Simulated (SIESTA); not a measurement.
# TePd in SIESTA: the effect of basis

TePd:

```
CELL_PARAMETERS angstrom
4.15210 0.00000 0.00000
-2.07605 3.59582 0.00000
0.00000 0.00000 5.67190
ATOMIC_POSITIONS crystal
Te 0.66667 0.33333 0.75000
Te 0.33333 0.66667 0.25000
Pd 0.00000 0.00000 0.50000
Pd 0.00000 0.00000 0.00000
```

Alike in all runs:

```yaml
Program: SIESTA 5.4.2
Task: band structure
Functional: PBEsol
Potentials_or_basis: PseudoDojo 0.4 standard (PBEsol files)
Grid_cutoff: 800 Ry
Energy_shift: 0.003 Ry
k_mesh: 7 × 7 × 5
Occupations: fermi-dirac, width 0.05 eV
Spin: no spin polarisation
```

```csv
basis,pressure (GPa)
SZ,?
SZP,1.8
DZ,-0.8
DZP,1.7
TZP,1.4
TZDP,1.6
```

What does the run with basis SZ give?

Pressure 8.6 GPa.

Caveats: the basis of atomic orbitals isn't converged, which shifts pressures, moduli and gaps; the basis has no polarisation orbitals (some runs).

Cost: 6 timed runs behind this (PBEsol band structure; inputs of 4 atoms) needed 21 s to 2.7 min of wall time each (median 66 s), on one thread of Arm Neoverse V2. Launch command of the longest: `siesta < TePd.fdf > TePd.out 2>&1`. The hosts were shared, so the times are rough.
